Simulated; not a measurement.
MgAl2S4: Electric field gradients

The cell is a computed structure from the Materials Project (it need not be an observed phase), atoms as given.

```
Mg Al S
1.0
     0.00000    5.08837    5.08837
     5.08837    0.00000    5.08837
     5.08837    5.08837    0.00000
Mg Al S
2 4 8
Direct
  0.75000 0.75000 0.75000
  0.50000 0.50000 0.50000
  0.12500 0.62500 0.12500
  0.12500 0.12500 0.62500
  0.62500 0.12500 0.12500
  0.12500 0.12500 0.12500
  0.88695 0.33916 0.88695
  0.36305 0.36305 0.91084
  0.36305 0.36305 0.36305
  0.91084 0.36305 0.36305
  0.88695 0.88695 0.88695
  0.33916 0.88695 0.88695
  0.36305 0.91084 0.36305
  0.88695 0.88695 0.33916
```

Atom numbers follow the list; atoms alike are taken as one site, whose name carries the number of the first.

The numbers come from a DFT calculation (r2SCAN, plane waves and PAW, scalar-relativistic, 500 eV cutoff, Γ-centred 5×5×5 k-points, Fermi–Dirac smearing 0.02 eV).

C_Q = eQV_zz/h, which is 24.18 MHz for Q = 1 b and V_zz = 10²¹ V/m²; η = (V_xx − V_yy)/V_zz. Directions are in the Cartesian axes of the cell vectors above, for the atom listed; none is given where the gradient is under 0.02 or η is above 0.95.

```json
{"site": "Mg", "first atom": "1", "first shell": "4 S at 2.41 Å", "V_zz (10²¹ V/m²)": "0.00", "η": "–", "direction of V_zz (x, y, z)": "–"}
{"site": "Al", "first atom": "3", "first shell": "6 S at 2.43 Å", "V_zz (10²¹ V/m²)": "-0.31", "η": "0.00", "direction of V_zz (x, y, z)": "0.58 -0.58 0.58"}
{"site": "S", "first atom": "7", "first shell": "1 Mg at 2.41 Å, 3 Al at 2.43 Å", "V_zz (10²¹ V/m²)": "-1.66", "η": "0.00", "direction of V_zz (x, y, z)": "-0.58 0.58 -0.58"}
```

An axis of threefold or higher order runs through Al and S, so V_zz lies along it and η is zero. Mg sits on a cubic site, where every gradient vanishes.

With these PAW files V_zz is typically within 2 to 3 % of all-electron values, but misses above 10 % occur on Al.

The run took 16 s of wall time (15 s of CPU time) and 1.3 GiB at its peak, on 1 thread of Intel Xeon 6975P-C (Granite Rapids) (x86_64; 16 cores open to the job, memory cap 2.5 GiB, no GPU), a shared host with a load of 0.5 a core.
